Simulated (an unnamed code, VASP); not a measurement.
# HgTe in VASP and in the unnamed code

INCAR

```
PREC = Accurate
ENCUT = 520
EDIFF = 1E-7
ISMEAR = -1
SIGMA = 0.05
LREAL = False
LASPH = True
NELM = 100
ALGO = Normal
ISIF = 2
LWAVE = False
LCHARG = True
GGA = PE
LELF = True
LVHAR = True
NBANDS = 16
```

The input KPOINTS:

```
Automatic mesh
0
Gamma
  10 10 10
```

Contents of POSCAR:

```
HgTe
1.0
   -3.0456030000      3.0456030000      1.5594100000
    3.0456030000     -3.0456030000      1.5594100000
    3.0456030000      3.0456030000     -1.5594100000
Hg Te
1 1
Direct
    0.7586440000      0.2543250000      0.5043020000
   -0.0049470000     -0.0030370000     -0.0017520000
```

input.yaml

```yaml
crystal:
  lattice:
    - [-3.045603, 3.045603, 1.55941]
    - [3.045603, -3.045603, 1.55941]
    - [3.045603, 3.045603, -1.55941]
  atoms:
    - { symbol: Hg, position: [0.758644, 0.254325, 0.504302] }
    - { symbol: Te, position: [-0.004947, -0.003037, -0.001752] }
hamiltonian:
  xc: pbe
  pseudopotentials: { kind: paw }
kpoints:
  mp_grid: { grid: [10, 10, 10] }
scf:
  occupations: { method: fermi_dirac, width: 0.05 }
output:
  forces: true
  stress: true
  eigenvalues: true
  write_density: true
  write_potential: true
  elf: true
  volumetric_format: npy
```

Change from the starting cell: atoms moved at random, drawn with an rms of 0.05 Å.

Alike in both runs: task single point; functional PBE; k mesh 10 × 10 × 10; occupations fermi-dirac, width 0.05 eV; no spin polarisation.

|  | VASP | unnamed code |
| --- | --- | --- |
| version | VASP 6.6.1 | unnamed code |
| potentials or method | VASP PAW PBE potentials, release 64 (Hg, Te) | unnamed-code PAW |
| plane-wave cutoff (eV) | 520 | 420 |
| valence electrons in the cell | 18 | 36 |

VASP gave:

- gap on the k mesh at the Fermi level (eV): none
- pressure (GPa): 0.1
- largest component of the traceless stress (GPa): 2.99
- rms of the force components (eV/Å): 0.030

Task: Which values does the unnamed code return?

Result: gap on the k mesh at the Fermi level (eV): none; pressure (GPa): 0.0; largest component of the traceless stress (GPa): 3.00; rms of the force components (eV/Å): 0.029.

Atom by atom the forces differ by 0.001 eV/Å (rms over components). A gap of «none» marks a metal or a gap that the smearing closes. The two sets of potentials don't hold the same shells in valence.

Spin-orbit coupling is left out, which matters for the levels of Hg, Te.

How long it took:

|  | VASP | unnamed code |
| --- | --- | --- |
| wall time | not given | 16 s |
| run on | 1 core | 2 threads |
| processor | Intel Xeon Platinum 8559C (Emerald Rapids) | Intel Xeon 6975P-C (Granite Rapids) |
| launch command | `mpirun -np 1 vasp_std > vasp.out` | `dft run input.yaml --threads 2 --pin off --max-ram 5120MiB --backend cpu --events-out ev --progress --plain --runs-dir out` |

Each run was timed once on a shared host, so it is rough. A time includes anything else that the run computed. The unnamed code was a development build. These times show the scale of the cost.
